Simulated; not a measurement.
## MgBr2: tuning ndim

MgBr2, a slab with vacuum:

```
Br Mg
1.0
     3.81000    0.00000    0.00000
    -1.90500    3.29956    0.00000
     0.00000    0.00000   24.39000
Br Mg
4 2
Cartesian
  1.9050 1.0999 7.5000
  0.0000 2.1997 10.6300
  1.9050 1.0999 13.7600
  0.0000 2.1997 16.8900
  0.0000 0.0000 9.0650
  0.0000 0.0000 15.3250
```

- Program: an electronic-structure code
- Task: tuning run
- Functional: PBE
- Potentials or basis: PseudoDojo standard (PBE files)
- Cutoff: 1143 eV
- Density cutoff: 4572 eV
- k mesh: 6 × 6 × 1
- Occupations: gaussian, width 0.05 eV
- Spin: no spin polarisation

These are the settings of the first run; the series varies ndim, with any setting tied to it.

Hardware: 32 threads of Arm Neoverse N1.

```
ndim  energy less the last converged row (meV/atom)  SCF cycles  wall time (s)  peak memory (GiB)
   1                                           0.00          15            1.9                  2
   2                                           0.00          10            1.6                  2
   4                                           0.00           9            1.6                  2
   8                                           0.00           8            1.5                2.1
  12                                           0.00           8            1.5                2.1
  20                                           0.00           8            1.5                  2
```

Fastest here: 8 (1.5 s), level within noise with 2, 4, 12, 20; slowest of those that converged: 1 (1.9 s). These are single runs, one after another on one machine, so differences under about a fifth mean little.
